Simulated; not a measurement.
**How much do the gradients of Al2O3 with Br replacing O depend on the method?**

Cell: a supercell of Al2O3 (space group Pbcn) built from a computed structure from the Materials Project (it need not be an observed phase), with the ions relaxed around the defect (PBE).

```cif
data_structure
_symmetry_space_group_name_H-M 'P 1'
_symmetry_Int_Tables_number 1
_cell_length_a 6.9532
_cell_length_b 8.6673
_cell_length_c 8.5884
_cell_angle_alpha 47.523
_cell_angle_beta 66.834
_cell_angle_gamma 65.643
_cell_volume 342.64
loop_
_atom_site_label
_atom_site_type_symbol
_atom_site_fract_x
_atom_site_fract_y
_atom_site_fract_z
_atom_site_occupancy
Al1 Al 0.96771 0.05957 0.30062 1
Al2 Al 0.45270 0.59507 0.78911 1
Al3 Al 0.08428 0.42641 0.17149 1
Al4 Al 0.55766 0.91845 0.69191 1
Al5 Al 0.32528 0.19170 0.92215 1
Al6 Al 0.83465 0.69552 0.41424 1
Al7 Al 0.15780 0.81140 0.08104 1
Al8 Al 0.64785 0.30286 0.63234 1
Al9 Al 0.49812 0.45070 0.17192 1
Al10 Al 0.05744 0.91778 0.68925 1
Al11 Al 0.45288 0.07996 0.30397 1
Al12 Al 0.94267 0.58808 0.80144 1
Al13 Al 0.16356 0.30243 0.58918 1
Al14 Al 0.66540 0.80740 0.08444 1
Al15 Al 0.33906 0.68888 0.41865 1
Al16 Al 0.84035 0.19006 0.92384 1
Br17 Br 0.76336 0.32773 0.33709 1
O18 O 0.27899 0.82532 0.82942 1
O19 O 0.08073 0.31953 0.02498 1
O20 O 0.58313 0.81959 0.52732 1
O21 O 0.08823 0.52448 0.31078 1
O22 O 0.57317 0.02774 0.82183 1
O23 O 0.56734 0.32481 0.83968 1
O24 O 0.07319 0.81596 0.32768 1
O25 O 0.72900 0.16305 0.17262 1
O26 O 0.22588 0.67734 0.66702 1
O27 O 0.41237 0.18491 0.46804 1
O28 O 0.92574 0.68653 0.96491 1
O29 O 0.42431 0.96937 0.18364 1
O30 O 0.92462 0.47179 0.68068 1
O31 O 0.93154 0.16871 0.68245 1
O32 O 0.42506 0.68100 0.17155 1
O33 O 0.14619 0.09888 0.90518 1
O34 O 0.64415 0.59927 0.41260 1
O35 O 0.35868 0.39997 0.08334 1
O36 O 0.85532 0.89477 0.59785 1
O37 O 0.85116 0.89350 0.10392 1
O38 O 0.34722 0.39587 0.61002 1
O39 O 0.15653 0.09959 0.39451 1
O40 O 0.64665 0.60401 0.89731 1
```

Sites (sets of like atoms) are named by element and the number of their first atom in this list.

First run. Level of theory: DFT, PBE, plane waves and PAW, scalar-relativistic, 420 eV cutoff, Γ-centred 3×3×3 k-points, Fermi–Dirac smearing 0.01 eV, cell charge +1.

| site | atom | V_zz (10²¹ V/m²) | η |
| --- | --- | --- | --- |
| Al1 | 1 | 1.39 | 0.73 |
| Al3 | 3 | -2.34 | 0.44 |
| Al5 | 5 | 1.12 | 0.98 |
| Al8 | 8 | -1.23 | 0.72 |
| Al9 | 9 | -3.10 | 0.99 |
| Al14 | 14 | -1.71 | 0.74 |
| Br | 17 | -12.44 | 0.18 |
| O23 | 23 | -4.39 | 0.22 |
| O25 | 25 | -4.50 | 0.83 |
| O27 | 27 | -5.10 | 0.27 |
| O31 | 31 | -4.42 | 0.28 |
| O34 | 34 | -4.44 | 0.23 |
| O36 | 36 | -1.98 | 0.21 |
| O38 | 38 | -4.07 | 0.51 |

Second run. The same atoms and settings, except that the functional is r2SCAN and the cutoff is 500 eV.

Task: What does the second run give?

Result: 

```
site  atom    V_zz     η  change of V_zz
 Al1     1    1.37  0.69           -0.02
 Al3     3   -2.28  0.44           +0.06
 Al5     5   -1.12  0.95               –
 Al8     8   -1.17  0.76           +0.06
 Al9     9    3.10  0.99               –
Al14    14   -1.71  0.74            0.00
  Br    17  -12.60  0.17           -0.16
 O23    23   -4.55  0.22           -0.16
 O25    25   -4.63  0.83           -0.13
 O27    27   -5.29  0.27           -0.19
 O31    31   -4.55  0.29           -0.13
 O34    34   -4.62  0.24           -0.18
 O36    36   -1.99  0.23           -0.01
 O38    38   -4.16  0.54           -0.09
```

The largest change of V_zz along a kept axis is on O27, from -5.10 to -5.29. In per cent, |V_zz| changes by -5 to 0 on Al, +1 on Br, 0 to +4 on O (all sites that start above 0.5, bar those whose gradient vanishes or changes sign or whose main axis turns by over 40°). On Al9, Al5 the largest principal value lies along another axis in the second run, so the two V_zz can't be compared directly. The table leaves out 26 of the 40 sites, with |V_zz| up to 4.13; their tensors move by 0.13 at most along any direction. The statements above cover all sites.

The defect repeats with the cell of 40 atoms, so it feels its images: sites between two images don't show the values beside a lone defect, and zeros or small values of η there can come from the images' arrangement. Al and O carry a gradient in the pure host already, so the values there aren't the defect's effect alone. A uniform background compensates the cell's charge.
For the first run: The cell keeps the host's lattice, where the PBE pressure is 14 GPa (in a charged cell this depends on the convention for the mean potential).
For the second run: With these PAW files V_zz is typically within 2 to 3 % of all-electron values, but misses above 10 % occur on Al. The cell keeps the host's lattice, where the r2SCAN pressure is 7 GPa (in a charged cell this depends on the convention for the mean potential).

Cost: of two timed runs behind this (inputs of 40 atoms), the shorter took 3.6 min of wall time and the longer 7.7 min, on one thread of Arm Neoverse V2. Launch command: `dft run input.yaml --threads 1 --pin off --max-ram 3072MiB --backend cpu --events-out ev --progress --plain --runs-dir out`. The machines were shared with other jobs. The program was a development build.
